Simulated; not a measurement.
A plane-wave DFT run (scalar-relativistic PAW potentials unless the input names others): input and command.

```yaml
crystal:
  lattice:
    - [0.0, 2.6780455349, 2.6780455349]
    - [2.6780455349, 0.0, 2.6780455349]
    - [2.6780455349, 2.6780455349, 0.0]
  atoms:
    - { symbol: Xx, position: [0.0, 0.0, 0.0] }
    - { symbol: S, position: [0.25, 0.25, 0.25] }
basis:
  ecutwfc: 420
kpoints:
  mp_grid: { grid: [10, 10, 10] }
hamiltonian:
  xc: pbesol
scf:
  occupations: { method: gaussian, width: 0.02 }
  max_iter: 50
output:
  forces: true
  eigenvalues: true
  stress: true
```

```bash
dft run input.yaml --threads 1 --pin off --max-ram 2560MiB --backend cpu --events-out ev --progress --plain --runs-dir out
```

Q: Will this input run?

A: The program refuses it, because of an unknown element (crystal.atoms[0].symbol: "Zn" → "Xx"). With the sound run's settings it is accepted.

Abridged log:
```
Error: YAML parse error: error: line 7 column 17: `Xx` is not an element symbol (H … Og, case-exact)
 --> <input>:7:17
  |
5 |     - [2.6780455349, 2.6780455349, 0.0]
6 |   atoms:
7 |     - { symbol: Xx, position: [0.0, 0.0, 0.0] }
  |                 ^ `Xx` is not an element symbol (H … Og, case-exact)
8 |     - { symbol: S, position: [0.25, 0.25, 0.25] }
9 | basis:
  |
```